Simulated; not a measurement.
# CaPd2As2 (I4/mmm): equation of state

The task here is to estimate one member of a computed series from the others.

Method: DFT r²SCAN, scalar-relativistic, plane waves, PAW.

### Starting point

Symmetry: I4/mmm, No. 139, tetragonal system. The conventional cell has a = 4.298 Å, b = 4.298 Å, c = 10.243 Å, α = 90.00°, β = 90.00°, γ = 90.00°. Ca (site symmetry 4/mmm) has 8 As at 3.28 Å and 8 Pd at 3.34 Å as nearest neighbours. As (site symmetry 4mm) is surrounded by 1 As at 2.45 Å and 4 Pd at 2.53 Å and 4 Ca at 3.28 Å. Pd (site symmetry -4m2) is surrounded by 4 As at 2.53 Å.

Coordinates:

```xyz
5
Lattice="-2.1489 2.1489 5.1214 2.1489 -2.1489 5.1214 2.1489 2.1489 -5.1214" Properties=species:S:1:pos:R:3 pbc="T T T"
Ca    0.0000    0.0000    0.0000
As    0.0000    0.0000    3.8951
As    0.0000    0.0000    6.3477
Pd    0.0000    2.1489    2.5607
Pd    2.1489    0.0000    2.5607
```

This cell comes from an earlier session at r²SCAN: 18.920 Å³/atom at 0.00 GPa, on a 14×14×14 mesh.

Volume factors to run: 0.980, 1.020, 0.960, 1.040.

Set-up of the first run:

File input.yaml:

```yaml
crystal:
  lattice:
    - [-2.1345122468, 2.1345122468, 5.0870257101]
    - [2.1345122468, -2.1345122468, 5.0870257101]
    - [2.1345122468, 2.1345122468, -5.0870257101]
  atoms:
    - { symbol: Ca, position: [0.0, 0.0, 0.0] }
    - { symbol: As, position: [0.3802742105, 0.3802742105, 0.0] }
    - { symbol: As, position: [0.6197257895, 0.6197257895, 0.0] }
    - { symbol: Pd, position: [0.75, 0.25, 0.5] }
    - { symbol: Pd, position: [0.25, 0.75, 0.5] }
basis:
  ecutwfc: 500
  ecutrho_ratio: 4
kpoints:
  mp_grid: { grid: [14, 14, 14] }
hamiltonian:
  xc: r2scan
scf:
  occupations: { method: gaussian, width: 0.05 }
output:
  forces: true
  stress: true
  eigenvalues: true
relax:
  f_tol: 0.01
  max_steps: 40
  cell: { stress_tol: 0.1, fix: [volume] }
```

Launch:

```sh
$ dft run input.yaml --threads 2 --pin off --max-ram 5120MiB --backend cpu --events-out ev --progress --plain --runs-dir out
```

Steps of the session up to this table: Scaling the volume by 0.980; At 1.020 of the relaxed volume; Volume × 0.960; Scaling the volume by 1.040.

One of the session's tables, all rows but one given; the rest of the session is left out.

It belongs to the step «Energy and pressure against volume». 

```
volume (Å³/atom)  energy (meV/atom)  pressure (GPa)
          18.163               9.87            4.34
          18.542                  ?               ?
          18.920               0.00            0.00
          19.299               2.21           -1.83
          19.677               8.50           -3.46
```

Q: Estimate the row for volume (Å³/atom) = 18.542 from the others.

Worked estimate for «energy (meV/atom)». A straight line through the neighbours (18.163, 9.87) and (18.920, 0.00) gives 9.87 + (0.00 − 9.87) × (18.542 − 18.163) / (18.920 − 18.163) = 4.93; a parabola fitted to 3 rows on both sides gives 2.55.

As computed: energy (meV/atom): 2.39; pressure (GPa): 2.05. In «energy (meV/atom)» the line misses by +2.54 and the parabola by +0.16.

Wall time of the runs with 5 atoms in the input, where recorded: r2SCAN fixed-volume relaxation (4 runs), 3.8 to 4.1 min each; r2SCAN single point, 4.3 min. They ran on 2 threads of Arm Neoverse V1. The times give a sense of scale, and aren't a controlled comparison. The hosts were shared with other jobs. The program was a development build.
